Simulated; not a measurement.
ThS: one input, then a changed one

The cell is COD entry 9008744, as deposited and not checked against the literature; nothing was relaxed. The listed cell was then made from it by scaling, straining or moving an atom.

First run: DFT, PBE, all-electron PAW with datasets made for the crystal, scalar-relativistic.

```yaml
crystal:
  lattice:
    - [0.0, 2.8625502456, 2.798385]
    - [2.8625502456, 0.0, 2.798385]
    - [2.8625502456, 2.8625502456, 0.0]
  atoms:
    - { symbol: Th, position: [0.0, 0.0, 0.0] }
    - { symbol: S, position: [0.5, 0.5, 0.5] }
kpoints:
  mp_grid: { grid: [7, 7, 7] }
scf:
  occupations: { method: fermi_dirac, width: 0.03 }
hamiltonian:
  xc: pbe
  pseudopotentials: { kind: all_electron, datasets: crystal }
output:
  forces: true
  stress: true
  eigenvalues: true
  efg: { contact_densities: true }
```

Result: converged; pressure 2.26 GPa; no gap on the k mesh; 8 SCF iterations.

No spin–orbit coupling, which matters for the heavy atoms here.

The input is then changed:

```diff
@@ -11,6 +11,7 @@
 scf:
   occupations: { method: fermi_dirac, width: 0.03 }
+  mixing: { algorithm: anderson, beta: 0.1 }
 hamiltonian:
-  xc: pbe
+  xc: revpbe
   pseudopotentials: { kind: all_electron, datasets: crystal }
 output:
```

(1) Predict the outcome of the changed run.

Answers

(1) It converged; pressure 3.61 GPa; no gap on the k mesh; 15 SCF iterations.

Run times: of two timed runs behind this (inputs of 2 atoms), the shorter needed 5.4 s of wall time and the longer 7 s, on one thread of Intel Xeon 6975P-C (Granite Rapids). Launch command: `dft run input.yaml --threads 1 --pin off --max-ram 2048MiB --backend cpu --events-out ev --progress --plain --runs-dir out`. The hosts were shared with other jobs. The program was a development build.
